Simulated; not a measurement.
## InTe: the effect of exact exchange

Crystal: InTe.

```
CELL_PARAMETERS angstrom
0.00000 3.08000 3.08000
3.08000 0.00000 3.08000
3.08000 3.08000 0.00000
ATOMIC_POSITIONS crystal
Te 0.50000 0.50000 0.50000
In 0.00000 0.00000 0.00000
```

Alike in all runs:

| Item | Value |
| --- | --- |
| Program | unnamed code |
| Task | single point |
| Functional | HSE(alpha, omega) |
| Potentials or basis | all-electron PAW datasets made for the crystal |
| Cutoff | 270 eV (chosen from the basis error) |
| k mesh | 4 × 4 × 4 |
| Occupations | fermi-dirac, width 0.05 eV |
| Spin | no spin polarisation |

```tsv
exact exchange	pressure (GPa)
0.05	2.2
0.1	1.8
0.15	1.5
0.2	1.2
0.25	0.9
0.3	0.5
0.4	-0.1
0.5	?
```

Problem. What does the run with exact exchange 0.5 give?

Solution. Pressure -0.7 GPa.

Worked out: A straight line through the other rows of the pressure, of slope -6.51 GPa per unit of exact exchange, extrapolates to -0.8 GPa, against the run's -0.7.

Caveats: all runs use coarse meshes; the k mesh is thin for a metal, which can move the energy by tens of meV per atom.

Time and hardware: 8 timed runs behind this (HSE(alpha single point; inputs of 2 atoms) took 36 to 46 s of wall time each (median 41 s), on one thread of Arm Neoverse V2. The hosts were shared with other jobs. The program was a development build.
